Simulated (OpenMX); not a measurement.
# MgSe in OpenMX: convergence with ElectronicTemperature

MgSe:

```xyz
2
Lattice="0.0000 2.9689 2.9689 2.9689 0.0000 2.9689 2.9689 2.9689 0.0000" Properties=species:S:1:pos:R:3 pbc="T T T"
Se    4.5264    4.4265    4.4139
Mg   -0.0120    0.0272   -0.0547
```

The cell comes from a database or a generator and needn't be the stable form of this composition.

The cell isn't the ideal one: atoms moved at random, drawn with an rms of 0.1 Å.

```yaml
Program: OpenMX 3.8.5
Task: convergence study
Functional: PBE
Potentials_or_basis: OpenMX 2013 PBE set, Se7.0-s3p2d1, Mg7.0-s3p2, grid cutoff 500 Ry
k_mesh: 7 × 7 × 7
Occupations: fermi-dirac, width 0.25852 eV
Spin: no spin polarisation
```

These are the settings of the first run; the series varies ElectronicTemperature, with any setting tied to it.

Hardware: 1 thread of Arm Neoverse V2 (shared host).

```
ElectronicTemperature  energy less the tightest run, at zero smearing (meV/atom)  SCF cycles  CPU time (s)  peak memory (GiB)
               3000 K                                                       0.23          16            31               0.67
               2000 K                                                       0.01          16            31               0.67
               1200 K                                                       0.00          16            31               0.67
                800 K                                                       0.00          16            31               0.67
                500 K                                                       0.00          16            31               0.67
                300 K                                                       0.00          16            31               0.67
                150 K                                                       0.00          16            31               0.67
                 75 K                                                       0.00          16            31               0.67
```

Against the tightest run, the energy stays within 1 meV/atom from 3000 K on. The tightest run that finished is the yardstick and may itself not be fully converged.
